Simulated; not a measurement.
# V2O5: a single-point run

Wanted: field gradients for V2O5.

Method: DFT, PBE, plane-wave PAW, default files, scalar-relativistic.

### Step 1. The structure to begin with

The structure is orthorhombic, space group Pnma (No. 62). Conventional cell: a = 9.984 Å, b = 3.572 Å, c = 9.972 Å, α = 90.00°, β = 90.00°, γ = 90.00°. V (site symmetry m) has 5 O at 1.59 to 2.02 Å as nearest neighbours. Around V (site symmetry m) lie 5 O at 1.60 to 1.99 Å. Around O (site symmetry m) lie 1 V at 1.60 Å. O (site symmetry m) is surrounded by 3 V at 1.89 to 1.99 Å. O (site symmetry m) has 3 V at 1.88 to 2.02 Å as nearest neighbours. Around O (site symmetry m) lie 1 V at 1.59 Å. Around O (site symmetry m) lie 2 V at 1.77 to 1.80 Å.

As a file:

```
V O
1.0
     9.98433    0.00000    0.00000
     0.00000    3.57243    0.00000
     0.00000    0.00000    9.97151
V O
8 20
Direct
  0.12520 0.75000 0.01538
  0.37480 0.25000 0.51538
  0.62520 0.75000 0.48462
  0.87480 0.25000 0.98462
  0.07043 0.25000 0.60480
  0.42957 0.75000 0.10480
  0.57043 0.25000 0.89520
  0.92957 0.75000 0.39520
  0.00388 0.75000 0.25344
  0.06337 0.75000 0.54329
  0.07092 0.25000 0.03547
  0.20979 0.75000 0.88012
  0.24414 0.25000 0.63977
  0.25586 0.75000 0.13977
  0.29021 0.25000 0.38012
  0.42908 0.75000 0.53547
  0.43663 0.25000 0.04329
  0.49612 0.25000 0.75344
  0.50388 0.75000 0.24656
  0.56337 0.75000 0.95671
  0.57092 0.25000 0.46453
  0.70979 0.75000 0.61988
  0.74414 0.25000 0.86023
  0.75586 0.75000 0.36023
  0.79021 0.25000 0.11988
  0.92908 0.75000 0.96453
  0.93663 0.25000 0.45671
  0.99612 0.25000 0.74656
```

### Step 2. Input and run

The input, input.yaml:

```yaml
crystal:
  lattice:
    - [9.9843254, 0.0, 0.0]
    - [0.0, 3.57243296, 0.0]
    - [0.0, 0.0, 9.97151125]
  atoms:
    - { symbol: V, position: [0.12519716, 0.75, 0.01538079] }
    - { symbol: V, position: [0.37480284, 0.25, 0.51538079] }
    - { symbol: V, position: [0.62519716, 0.75, 0.48461921] }
    - { symbol: V, position: [0.87480284, 0.25, 0.98461921] }
    - { symbol: V, position: [0.07042513, 0.25, 0.60480443] }
    - { symbol: V, position: [0.42957487, 0.75, 0.10480443] }
    - { symbol: V, position: [0.57042513, 0.25, 0.89519557] }
    - { symbol: V, position: [0.92957487, 0.75, 0.39519557] }
    - { symbol: O, position: [0.00387712, 0.75, 0.25343979] }
    - { symbol: O, position: [0.06337269, 0.75, 0.54329109] }
    - { symbol: O, position: [0.0709209, 0.25, 0.0354744] }
    - { symbol: O, position: [0.20979438, 0.75, 0.88011541] }
    - { symbol: O, position: [0.24414365, 0.25, 0.6397683] }
    - { symbol: O, position: [0.25585635, 0.75, 0.1397683] }
    - { symbol: O, position: [0.29020562, 0.25, 0.38011541] }
    - { symbol: O, position: [0.4290791, 0.75, 0.5354744] }
    - { symbol: O, position: [0.43662731, 0.25, 0.04329109] }
    - { symbol: O, position: [0.49612288, 0.25, 0.75343979] }
    - { symbol: O, position: [0.50387712, 0.75, 0.24656021] }
    - { symbol: O, position: [0.56337269, 0.75, 0.95670891] }
    - { symbol: O, position: [0.5709209, 0.25, 0.4645256] }
    - { symbol: O, position: [0.70979438, 0.75, 0.61988459] }
    - { symbol: O, position: [0.74414365, 0.25, 0.8602317] }
    - { symbol: O, position: [0.75585635, 0.75, 0.3602317] }
    - { symbol: O, position: [0.79020562, 0.25, 0.11988459] }
    - { symbol: O, position: [0.9290791, 0.75, 0.9645256] }
    - { symbol: O, position: [0.93662731, 0.25, 0.45670891] }
    - { symbol: O, position: [0.99612288, 0.25, 0.74656021] }
kpoints:
  mp_grid: { grid: [1, 1, 1] }
scf:
  occupations: { method: fermi_dirac, width: 0.02 }
  max_iter: 60
hamiltonian:
  xc: pbe
  pseudopotentials: { kind: paw }
output:
  forces: true
  stress: true
  populations: true
  efg:
    quadrupole_moments_barn: { V: -0.052, O: -0.02558 }
    contact_densities: true
```

On the command line:

```console
$ dft run input.yaml --threads 1 --pin off --max-ram 3072MiB --backend cpu --events-out ev --progress --plain --runs-dir out
```

Q: Will this input give a usable result? If not, why, and what should change?

The program finished normally. It gives a largest force of 6.1 eV/Å, which is large; a structure far from rest gives such values too, whatever the setting.

In the input, kpoints.mp_grid.grid is [1, 1, 1]. The zone is sampled at a single point, which suits only large cells or molecules.

Run again and compare: set kpoints.mp_grid.grid to [3, 6, 3].

Run times: of two timed runs behind this (inputs of 28 atoms), the shorter took 8.6 s of wall time and the longer 90 s, on one thread of Arm Neoverse V2. The hosts were shared with other jobs. The program was a development build.
